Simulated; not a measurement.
**CuPd under changes of volume**

One of the cells (13.408 Å³/atom); the others are scaled copies at fixed shape and fractional positions:

```
CELL_PARAMETERS angstrom
1.35458 0.78207 4.21895
-1.35458 0.78207 4.21895
0.00000 -1.56413 4.21895
ATOMIC_POSITIONS crystal
Pd 0.50000 0.50000 0.50000
Cu 0.00000 0.00000 0.00000
```

The cell comes from a database or a generator and needn't be the stable form of this composition.

| Item | Value |
| --- | --- |
| Program | unnamed code |
| Functional | r2SCAN |
| Potentials or basis | built-in PAW |
| Cutoff | 500 eV (not typed: the program's choice for these potentials) |
| k mesh | 11 × 11 × 11 |
| Occupations | fermi-dirac, width 0.05 eV |
| Spin | no spin polarisation |

```csv
volume (Å³/atom),energy over the lowest point (meV/atom),pressure (GPa)
12.604,25.64,11.7
12.872,10.05,7.1
13.140,1.81,3.0
13.408,0.00,-0.6
13.676,3.86,-3.8
13.945,?,?
14.213,25.89,-9.1
```

**Question.** What does the run at 13.945 Å³/atom give?

**Answer.** Energy over the lowest point 12.68 meV/atom; pressure -6.6 GPa.

Worked out: A Birch-Murnaghan fit of order 3 (a polynomial in V^(-2/3)) to the other rows has its minimum at 13.35 Å³/atom with B0 = V·E''(V) = 173 GPa and B' = 5.5 at fixed shape and positions, which overstates the stiffness. It gives 12.71 meV/atom at 13.945 Å³/atom, against the run's 12.68, and -dE/dV = -6.6 GPa, against -6.6.

Energies are extrapolated to zero smearing.

Caveats: the PAW data sets come from PBE, with cores solved anew for the run's functional, which leaves a small shift of forces and pressure.

Timing: 7 timed runs behind this (r2SCAN single point; inputs of 2 atoms) took 8.3 to 15 s of wall time each (median 10 s), on one thread of Intel Xeon at 2.3 GHz. Launch command: `dft run input.yaml --threads 1 --pin off --max-ram 3584MiB --backend cpu --events-out ev --progress --plain --runs-dir out`. The hosts were shared, so the times are rough. The program was a development build.
